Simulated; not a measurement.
TlBr (Fm-3m) from a database structure, relaxed with r2SCAN+rVV10. The symmetry is Fm-3m (No. 225, cubic); conventional cell a = 6.603 Å, 35.99 Å³ an atom. Around Tl lie 6 Br at 3.30 Å; around Br lie 6 Tl at 3.30 Å.

```cif
data_structure
_symmetry_space_group_name_H-M 'P 1'
_symmetry_Int_Tables_number 1
_cell_length_a 4.6693
_cell_length_b 4.6693
_cell_length_c 4.6693
_cell_angle_alpha 60.000
_cell_angle_beta 60.000
_cell_angle_gamma 60.000
_cell_volume 71.98
loop_
_atom_site_label
_atom_site_type_symbol
_atom_site_fract_x
_atom_site_fract_y
_atom_site_fract_z
_atom_site_occupancy
Tl1 Tl 0.00000 0.00000 0.00000 1
Br1 Br 0.50000 0.50000 0.50000 1
```

The questions ask for values computed with a plane-wave code on this geometry. Calculated for a static, non-magnetic cell.

Given (6×6×6 mesh): LDA gives a direct gap of 1.83 eV at L.

**Question.** What does PBE give for the gap (6×6×6 mesh)?

**Answer.** The PBE gap is direct at L: 2.04 eV. The gap differs by +0.21 eV from LDA's.

**Question.** What does HSE06+SOC give for the gap (4×4×4 mesh)?

**Answer.** The HSE06+SOC gap is direct at L: 2.47 eV. Spin-orbit coupling itself accounts for -0.24 eV. The gap differs by +0.64 eV from LDA's.

**Question.** What does DDH-PBE0 give for the gap (4×4×4 mesh)?

**Answer.** With DDH-PBE0 the gap is 3.08 eV and direct, at L. The share of exact exchange is 0.197. The gap differs by +1.25 eV from LDA's.

**Question.** What does G0W0@PBE with 533 empty bands, a screening cutoff of 220 eV and a 4×4×4 mesh give?

**Answer.** 3.31 eV (the shift on the mesh added to PBE's least gap). G0W0 moves the gap on the mesh from 2.04 eV (PBE) to 3.30 eV (direct at L). Renormalisation factors Z lie between 0.72 and 0.81. G0W0 values are finite-basis, finite-mesh values.

**Question.** Roughly how does the cost of the HSE06 run (4×4×4) compare with r2SCAN's (6×6×6)?

**Answer.** About 11 times as much (90 core-seconds against 8 core-seconds, on 2 threads of Arm Neoverse N1 (shared host)).

Only the levels marked +SOC include spin-orbit coupling.

The meshes of the hybrids are coarse, so their gaps aren't converged to the digits shown.

With a shallow d shell on the cation, G0W0 converges slowly in bands and cutoff, so these values are in doubt.

Set aside, since their points miss a band edge that the other levels read or their mesh is too coarse: LC-ωPBE.
